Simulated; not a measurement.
NiS2:

```
CELL_PARAMETERS angstrom
1.65674 0.95652 6.14582
-1.65674 0.95652 6.14582
0.00000 -1.91303 6.14582
ATOMIC_POSITIONS crystal
Ni 0.00000 0.00000 0.00000
S 0.39734 0.39734 0.39734
S 0.60266 0.60266 0.60266
```

Measurements of this composition are mostly on another form, of space group No. 205.

Base run:

* Program: an electronic-structure code
* Functional: r2SCAN
* Potentials or basis: built-in PAW
* Cutoff: 500 eV (not typed: the program's choice for these potentials)
* k mesh: 9 × 9 × 9
* Occupations: fermi-dirac, width 0.05 eV
* Spin: collinear spin, ferromagnetic start
* Starting moments: [1.0, 0.0, 0.0] μB
* Hubbard terms: Ni d U = 1 eV

Its results: band gap on the k mesh 0.39 eV, indirect (least direct gap 0.81 eV); pressure 0.1 GPa; net moment 0.00 μB per cell; largest force 0.019 eV/Å.

Q: The run is repeated on the same cell with these changes: hubbard terms from Ni d U = 1 eV to Ni d U = 8 eV. What comes out?

A: Band gap on the k mesh none (metal or under the smearing width); pressure 9.8 GPa; net moment 0.00 μB per cell; site moments Ni +1.25; S -0.42 μB; largest force 1.284 eV/Å.

Caveats: the magnetic or orbital state may not be the lowest; the PAW data sets come from PBE, with cores solved anew for the run's functional, which leaves a small shift of forces and pressure; the density of states is complete only up to the lowest level of the last band computed; the starting moments weren't kept; odd divisions of the mesh miss points on the zone boundary, where band edges often lie, so the gap on the mesh can be too wide (some runs); forces of over 1 eV/Å show positions far from the minimum, so gaps and moduli don't describe the material at rest (some runs).

A k mesh can miss the band edges.

Timing: of two timed runs behind this (inputs of 3 atoms), the shorter took 15 s of wall time and the longer 18 s, on 2 threads of AMD EPYC 9R45 (Zen 5). Launch command: `dft run input.yaml --threads 2 --pin off --max-ram 5632MiB --backend cpu --events-out ev --progress --plain --runs-dir out`. The hosts were shared, so the times are rough. The program was a development build.
